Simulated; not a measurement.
# SiRu (Pm-3m): notebook

One crystal, SiRu, is run at these levels: PBEsol; tasks: single point, equation of state.

All numbers are computed with an electronic-structure code; they aren't measurements. Logs are shortened: lines on timing, memory, paths and dates and some standing lists are left out, and cuts for length are marked.

### 1 The structure

The structure is cubic, space group Pm-3m (No. 221). Conventional cell: a = 2.916 Å, b = 2.916 Å, c = 2.916 Å, α = 90.00°, β = 90.00°, γ = 90.00°. Ru (site symmetry m-3m) has 8 Si at 2.53 Å as nearest neighbours. Around Si (site symmetry m-3m) lie 8 Ru at 2.53 Å.

The cell comes from a database or a generator and needn't be the stable form of this composition.

### 2 Single point, PBEsol, 11.66 Å³/atom (volume scaled by 0.94)

input.yaml

```yaml
crystal:
  lattice:
    - [2.8565946303, 0.0, 0.0]
    - [0.0, 2.8565946303, 0.0]
    - [0.0, 0.0, 2.8565946303]
  atoms:
    - { symbol: Ru, position: [0.0, 0.0, 0.0] }
    - { symbol: Si, position: [0.5, 0.5, 0.5] }
kpoints:
  mp_grid: { grid: [9, 9, 9] }
scf:
  occupations: { method: fermi_dirac, width: 0.05 }
hamiltonian:
  xc: pbesol
  pseudopotentials: { kind: all_electron, lapw: { basis_error: 0.001 } }
output:
  forces: true
  stress: true
  eigenvalues: true
```

Potentials or basis: all-electron LAPW, scalar-relativistic.

Run with:

```sh
$ dft run input.yaml --threads 1 --pin off --max-ram 3072MiB --backend cpu --events-out ev --progress --plain --runs-dir out
```

What it wrote:

```text
Warning: RAYON_NUM_THREADS=1 ignored (pool sized by the plan → 1); use --threads N
LAPW: plane waves up to 8.308 Å⁻¹, error target 1.0e-3 eV per atom; small_component_spin mean_spin; Si in spheres of 1.108 Å, 12 of its electrons in bands, Dirac shells []; Ru in spheres of 1.366 Å, 26 of its electrons in bands, Dirac shells [] (how accurate: hamiltonian.pseudopotentials.lapw.basis_error, Limitations)
Engine: dft, x86_64-unknown-linux-gnu
Pseudopotentials: kind: all_electron
Pseudopotential: Ru, LAPW, valence charge 26, lapw/all_electron/scalar/gaussian/Ru, Koelling and Harmon's equation, gaussian nucleus
Pseudopotential: Si, LAPW, valence charge 12, lapw/all_electron/scalar/gaussian/Si, Koelling and Harmon's equation, gaussian nucleus
Functional definition: PBEsol
  exchange = pbesol_x
  correlation = pbesol_c
Crystal: 2 atoms, lattice volume = 23.310 Å³
Basis set: ecut = 262.94723503609714 eV, 251 PW (Γ), exchange–correlation at level 2
Bands: 23, of which v1, the nominal top of the filled ones, is band 19 counted from 1 (18 counted from 0)
Symmetry: 48 space group operations
Space group: Pm-3m (ITA 221), of the structure as read, at distance tolerance 2.9e-5 Å
k-points: 35 of 729
Non-local potential: Ru, projectors of the file, none
Non-local potential: Si, projectors of the file, none
Initial density: superposition of atomic densities (chi_scale 0.1, normalization cell, long waves kept (reshape's long-wave potential 0.00 eV rms))
Initial wavefunctions: plane waves of lowest kinetic energy (no species holds an atomic orbital)
Functional: x = pbesol(κ = 0.804, μ = 0.12345679012345678), c = pbesol(β = 0.046)
iter 1 solved again at ethr=9.74e-4 eV; its pass at ethr=1.00e-1 eV (dr2=3.70e-1 eV) is discarded
SCF iter   1: F=—  HF=-131113.029325 eV  |F-HF|=—  |Δ(HF+E_count)|=         —  Δρ=4.27e-2  dr2=3.72e-1  ethr=9.74e-4  ⟨swp⟩=2.4  Hψ=5319  notcnv=0
preconditioner: auto → none  [insulator: Δε(μ)=0.168 eV  Ē_g=9.602 eV  σ=0.050 eV  W_gap=0.55  n_scr=6 (ndim 8)  ℏωp=26.6 eV  f_vac=0.000  D(μ)=0.41/eV (n_scr^D=0)  ε∞_Penn≈8.7]
SCF iter   2: F=—  HF=-131112.942601 eV  |F-HF|=—  |Δ(HF+E_count)|=   8.67e-2  Δρ=5.02e-2  dr2=9.17e-1  ethr=9.74e-4  ⟨swp⟩=3.0  Hψ=2655  notcnv=0
iter 3 solved again at ethr=2.63e-5 eV; its pass at ethr=9.74e-4 eV (dr2=1.00e-2 eV) is discarded
SCF iter   3: F=—  HF=-131112.350858 eV  |F-HF|=—  |Δ(HF+E_count)|=   5.92e-1  Δρ=9.72e-3  dr2=9.96e-3  ethr=2.63e-5  ⟨swp⟩=2.1  Hψ=3967  notcnv=0
SCF iter   4: F=—  HF=-131112.332705 eV  |F-HF|=—  |Δ(HF+E_count)|=         —  Δρ=1.23e-3  dr2=4.21e-4  ethr=2.62e-5  ⟨swp⟩=2.0  Hψ=2367  notcnv=0
the basis was enlarged: its passes take 847.3 KiB over the memory plan, 1 of 1 planned eigensolver slots
SCF iter   5: F=—  HF=-131112.332329 eV  |F-HF|=—  |Δ(HF+E_count)|=   3.76e-4  Δρ=4.40e-4  dr2=4.83e-5  ethr=1.11e-6  ⟨swp⟩=2.0  Hψ=2277  notcnv=0
SCF iter   6: F=—  HF=-131112.332302 eV  |F-HF|=—  |Δ(HF+E_count)|=   2.69e-5  Δρ=5.30e-5  dr2=2.20e-7  ethr=1.27e-7  ⟨swp⟩=2.0  Hψ=2276  notcnv=0
SCF iter   7: F=-131112.332302 eV  HF=-131112.332302 eV  |F-HF|=1.73e-8  |Δ(HF+E_count)|=   2.55e-7  Δρ=9.90e-6  dr2=1.95e-8  ethr=5.78e-10  ⟨swp⟩=2.6  Hψ=2348  notcnv=0
SCF 1 converged in 7 iterations: F = -131112.332302 eV  dr2 = 1.95e-8
SCF converged after 7 iterations
Free energy (F): -131112.332302 eV
Harris-Foulkes:  -131112.332302 eV  (|F-HF|=1.73e-8)
Internal energy: -131112.328527 eV  (E = F + TS)
E sigma→0 (E₀):  -131112.330415 eV
Entropy (-TS):   -0.003774 eV (-1.887 meV/atom)
Fermi energy:    23.475773 eV
--- Per-component energies (eV) ---
  E_band       = -3083.911106
  E_kinetic    = 136043.531068
  E_xc         = -4137.608975
  E_electrostatic = -263018.250620  (all electrons and nuclei)
  E_smearing   = -0.003774  (= −TS)
  E_closure    = 0.000000  (closes the sum)
  E_atoms      = -131095.057009  (free atoms, spherical and without spin; not in F)
  Σ components = -131112.332302   (vs F -131112.332302, Δ=0.00e0)
  Basis errors (estimates in eV, not in F): energy 2.8e-4 per atom: plane waves 2.5e-4 (1.3e-4 summed), levels above the bands 8.9e-64, relativity 1.7e-8, radial functions 3.2e-5, core shells 5.6e-7; eigenvalues (radial functions only) 2.0e-6; not estimated: angular momenta, meshes, grids; target (lapw.basis_error) 1.0e-3; muffin-tin radii Si 1.108 Å, Ru 1.366 Å
--- Forces (eV/Å), atoms counted from 1 ---
  atom   1  Ru    -0.00000000    -0.00000000     0.00000000
  atom   2  Si     0.00000000    -0.00000000     0.00000000
  max |Σ_I F_I| component: 6.25e-31 eV/Å
--- Stress (GPa, compression-positive) ---
       17.812928      -0.000000       0.000000
       -0.000000      17.812928       0.000000
        0.000000       0.000000      17.812928
  P = ⅓ Tr σ = 17.8129 GPa (178.129 kbar)
--- Band table (eV; the first three rows and the last of 35) ---
  k-point 0: bands = ["-246.2598", "-246.2598", "-246.2178", "-246.2178", "-246.2178", "-111.0323", "-67.3185", "-67.3185", "-67.3185", "-49.5657", "-19.5151", "-19.5151", "-19.5151", "9.6447", "17.7086", "17.7086", "22.4058", "22.4058", "22.4058", "26.1605", "26.1605", "26.1605", "33.0394"]
  k-point 1: bands = ["-246.2598", "-246.2598", "-246.2178", "-246.2178", "-246.2178", "-111.0323", "-67.3188", "-67.3184", "-67.3184", "-49.5621", "-19.5579", "-19.5114", "-19.5114", "9.9005", "17.7387", "17.8156", "21.8937", "21.8937", "22.4480", "25.3643", "26.8481", "26.8481", "32.3666"]
  k-point 2: bands = ["-246.2598", "-246.2598", "-246.2178", "-246.2178", "-246.2178", "-111.0322", "-67.3195", "-67.3184", "-67.3184", "-49.5531", "-19.6652", "-19.5018", "-19.5018", "10.6399", "17.5356", "18.1053", "20.9790", "20.9790", "22.5573", "24.2653", "28.3088", "28.3088", "30.9264"]
  k-point 34: bands = ["-246.2598", "-246.2598", "-246.2178", "-246.2178", "-246.2178", "-111.0318", "-67.3204", "-67.3204", "-67.3204", "-49.4798", "-19.7719", "-19.7707", "-19.7707", "15.4151", "15.8491", "15.8491", "20.9843", "23.6157", "23.6157", "25.0378", "26.6963", "26.6963", "30.6075"]
```

It took 15 s on 1 thread of Intel Xeon at 2.50GHz (Skylake/Cascade Lake), shared host; peak memory 0.3 GiB.

What came out:

```yaml
Free_energy: -131112.3323 eV
Pressure: 17.8 GPa
Band_gap_on_the_k_mesh: none (metal or under the smearing width)
```

### 3 Single point, PBEsol, 11.90 Å³/atom (volume scaled by 0.96)

Changes to input.yaml since step 2:

```diff
@@ -2,5 +2,5 @@
   lattice:
-    - [2.8565946303, 0.0, 0.0]
-    - [0.0, 2.8565946303, 0.0]
-    - [0.0, 0.0, 2.8565946303]
+    - [2.8767121567, 0.0, 0.0]
+    - [0.0, 2.8767121567, 0.0]
+    - [0.0, 0.0, 2.8767121567]
   atoms:
```

Potentials or basis: all-electron LAPW, scalar-relativistic.

Run with:

```sh
$ dft run input.yaml --threads 1 --pin off --max-ram 3072MiB --backend cpu --events-out ev --progress --plain --runs-dir out
```

Wall time 15 s (1 thread of Intel Xeon at 2.50GHz (Skylake/Cascade Lake), shared host); peak memory 0.3 GiB.

The run converged. Its results:

| Quantity | Value |
| --- | --- |
| Free energy | -131112.3763 eV |
| Pressure | 10.7 GPa |
| Band gap on the k mesh | none (metal or under the smearing width) |

### 4 Single point, PBEsol, 12.15 Å³/atom (volume scaled by 0.98)

Changes to input.yaml since step 3:

```diff
@@ -2,5 +2,5 @@
   lattice:
-    - [2.8767121567, 0.0, 0.0]
-    - [0.0, 2.8767121567, 0.0]
-    - [0.0, 0.0, 2.8767121567]
+    - [2.8965521778, 0.0, 0.0]
+    - [0.0, 2.8965521778, 0.0]
+    - [0.0, 0.0, 2.8965521778]
   atoms:
```

Run with:

```sh
$ dft run input.yaml --threads 1 --pin off --max-ram 3072MiB --backend cpu --events-out ev --progress --plain --runs-dir out
```

Run time: 15 s. Hardware: 1 thread of Intel Xeon at 2.50GHz (Skylake/Cascade Lake), shared host; peak memory 0.3 GiB.

Results (log left out):

```yaml
Free_energy: -131112.3994 eV
Pressure: 4.3 GPa
Band_gap_on_the_k_mesh: none (metal or under the smearing width)
```

### 5 Single point, PBEsol, 12.40 Å³/atom

Changes to input.yaml since step 4:

```diff
@@ -2,5 +2,5 @@
   lattice:
-    - [2.8965521778, 0.0, 0.0]
-    - [0.0, 2.8965521778, 0.0]
-    - [0.0, 0.0, 2.8965521778]
+    - [2.91612407, 0.0, 0.0]
+    - [0.0, 2.91612407, 0.0]
+    - [0.0, 0.0, 2.91612407]
   atoms:
```

Run with:

```sh
$ dft run input.yaml --threads 1 --pin off --max-ram 3072MiB --backend cpu --events-out ev --progress --plain --runs-dir out
```

Wall time 13 s (1 thread of Intel Xeon at 2.50GHz (Skylake/Cascade Lake), shared host); peak memory 0.3 GiB.

It converged, with:

* Free energy: -131112.4037 eV
* Pressure: -1.4 GPa
* Band gap on the k mesh: none (metal or under the smearing width)

### 6 Single point, PBEsol, 12.65 Å³/atom (volume scaled by 1.02)

Changes to input.yaml since step 5:

```diff
@@ -2,5 +2,5 @@
   lattice:
-    - [2.91612407, 0.0, 0.0]
-    - [0.0, 2.91612407, 0.0]
-    - [0.0, 0.0, 2.91612407]
+    - [2.9354367128, 0.0, 0.0]
+    - [0.0, 2.9354367128, 0.0]
+    - [0.0, 0.0, 2.9354367128]
   atoms:
```

Potentials or basis: all-electron LAPW, scalar-relativistic.

Run with:

```sh
$ dft run input.yaml --threads 1 --pin off --max-ram 3072MiB --backend cpu --events-out ev --progress --plain --runs-dir out
```

Run time: 14 s. Hardware: 1 thread of Intel Xeon at 2.50GHz (Skylake/Cascade Lake), shared host; peak memory 0.3 GiB.

Results (log left out):

```yaml
Free_energy: -131112.3910 eV
Pressure: -6.6 GPa
Band_gap_on_the_k_mesh: none (metal or under the smearing width)
```

### 7 Single point, PBEsol, 12.89 Å³/atom (volume scaled by 1.04)

Changes to input.yaml since step 6:

```diff
@@ -2,5 +2,5 @@
   lattice:
-    - [2.9354367128, 0.0, 0.0]
-    - [0.0, 2.9354367128, 0.0]
-    - [0.0, 0.0, 2.9354367128]
+    - [2.9544985242, 0.0, 0.0]
+    - [0.0, 2.9544985242, 0.0]
+    - [0.0, 0.0, 2.9544985242]
   atoms:
```

Run with:

```sh
$ dft run input.yaml --threads 1 --pin off --max-ram 3072MiB --backend cpu --events-out ev --progress --plain --runs-dir out
```

Run time: 17 s. Hardware: 1 thread of Intel Xeon at 2.50GHz (Skylake/Cascade Lake), shared host; peak memory 0.3 GiB.

It converged, with:

| Property | Result |
| --- | --- |
| Free energy | -131112.3633 eV |
| Pressure | -11.2 GPa |
| Band gap on the k mesh | none (metal or under the smearing width) |

### 8 Single point, PBEsol, 13.14 Å³/atom (volume scaled by 1.06)

Changes to input.yaml since step 7:

```diff
@@ -2,5 +2,5 @@
   lattice:
-    - [2.9544985242, 0.0, 0.0]
-    - [0.0, 2.9544985242, 0.0]
-    - [0.0, 0.0, 2.9544985242]
+    - [2.9733174935, 0.0, 0.0]
+    - [0.0, 2.9733174935, 0.0]
+    - [0.0, 0.0, 2.9733174935]
   atoms:
```

Run with:

```sh
$ dft run input.yaml --threads 1 --pin off --max-ram 3072MiB --backend cpu --events-out ev --progress --plain --runs-dir out
```

It took 17 s on 1 thread of Intel Xeon at 2.50GHz (Skylake/Cascade Lake), shared host; peak memory 0.3 GiB.

The run converged. Its results:

```yaml
Free_energy: -131112.3219 eV
Pressure: -15.4 GPa
Band_gap_on_the_k_mesh: none (metal or under the smearing width)
```

### 9 Equation of state, PBEsol

Potentials or basis: all-electron LAPW, scalar-relativistic.

This step only gathers the single runs of the series.

What came out:

- Equilibrium volume: 12.33 Å³/atom
- Bulk modulus: 279 GPa
- Pressure derivative of the bulk modulus: 4.4

Energy against volume, from the lowest point:
| volume (Å³/atom) | energy (meV/atom) |
| --- | --- |
| 11.655 | 35.68 |
| 11.903 | 13.70 |
| 12.151 | 2.15 |
| 12.399 | 0.00 |
| 12.647 | 6.31 |
| 12.895 | 20.21 |
| 13.143 | 40.86 |
